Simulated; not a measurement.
Molecular dynamics on a 1×1×1 supercell (3 atoms) of K2Te (Fm-3m), relaxed with r2SCAN. Forces come from r2SCAN in a PAW code: Langevin thermostat and barostat (NPT), 100 K, steps of 3 fs. Classical nuclei, no spin polarisation; a few dozen steps show the first response, not equilibrium.

```yaml
crystal:
  lattice:
    - [0.0, 4.0908709801, 4.0908709801]
    - [4.0908709801, 0.0, 4.0908709801]
    - [4.0908709801, 4.0908709801, 0.0]
  atoms:
    - { symbol: K, position: [0.25, 0.25, 0.25] }
    - { symbol: K, position: [0.75, 0.75, 0.75] }
    - { symbol: Te, position: [0.0, 0.0, 0.0] }
kpoints:
  mp_grid: { grid: [4, 4, 4] }
hamiltonian:
  xc: r2scan
scf:
  occupations: { method: fermi_dirac, width: 0.02 }
md:
  ensemble: npt_langevin
  temperature: 100
  timestep: 3.0
  n_steps: 30
  initial_velocities: maxwell_boltzmann
  seed: 4474
```

Run as `dft run input.yaml --threads 4 --pin off --max-ram 3686MiB --backend cpu --events-out ev --progress --plain --runs-dir out`.

**Question.** What wall time did it need on 4 threads of Arm Neoverse V1, on a shared host, load about 0.9 per core, and how much host memory at the peak?

**Answer.** About 2.8 min, with a peak of 0.86 GiB.

```tsv
step	t (fs)	T (K)	free energy F from step 0 (meV/atom)	kinetic energy (meV/atom)	pressure (GPa)	volume (Å³/atom)	largest force (eV/Å)
0	0	67	0.0	8.6	0.02	45.64	0.00
1	3	64	0.0	8.3	0.02	45.66	0.02
2	6	71	0.1	9.1	0.01	45.69	0.04
3	9	74	0.3	9.6	0.01	45.69	0.05
4	12	85	0.5	11.0	0.02	45.69	0.07
5	15	77	0.8	10.0	0.02	45.69	0.09
6	18	73	1.1	9.4	0.02	45.70	0.10
7	21	95	1.5	12.3	0.03	45.71	0.12
8	24	75	2.0	9.7	0.03	45.70	0.14
9	27	64	2.5	8.3	0.03	45.70	0.15
10	30	50	3.0	6.4	0.03	45.70	0.17
11	33	61	3.5	7.9	0.03	45.72	0.18
12	36	69	4.1	8.9	0.04	45.72	0.20
13	39	77	4.8	10.0	0.06	45.71	0.21
14	42	81	5.6	10.4	0.07	45.71	0.23
15	45	102	6.5	13.2	0.07	45.74	0.24
16	48	77	7.5	10.0	0.06	45.78	0.26
17	51	92	8.5	11.8	0.07	45.81	0.28
18	54	67	9.6	8.7	0.06	45.84	0.29
19	57	68	10.5	8.8	0.07	45.84	0.31
20	60	67	11.6	8.7	0.08	45.83	0.33
21	63	51	12.5	6.6	0.09	45.83	0.34
22	66	45	13.3	5.8	0.10	45.81	0.36
23	69	50	14.1	6.4	0.12	45.78	0.37
24	72	64	14.9	8.3	0.14	45.74	0.38
25	75	68	15.5	8.8	0.16	45.71	0.39
26	78	49	16.1	6.3	0.16	45.70	0.40
27	81	68	16.6	8.9	0.17	45.72	0.41
28	84	66	17.0	8.5	0.16	45.77	0.41
29	87	47	17.3	6.1	0.14	45.84	0.42
30	90	61	17.6	7.9	0.12	45.92	0.42
```

The temperature starts at 67 K, is lowest at step 22 (45 K, 66 fs) and ends at 61 K. The first value is 2/3 of the setting, since velocities are drawn without the motion of the centre of mass and T is counted over all atoms.

Positions (Å) and forces (eV/Å) at step 30:
```
cell (Å): 0.000 4.099 4.099; 4.099 0.000 4.099; 4.099 4.099 0.000
K    2.085   2.040   1.910    -0.053  -0.019   0.197
K    6.167   6.002   6.088    -0.103   0.268   0.105
Te  -0.036   0.054   0.040     0.157  -0.249  -0.303
```
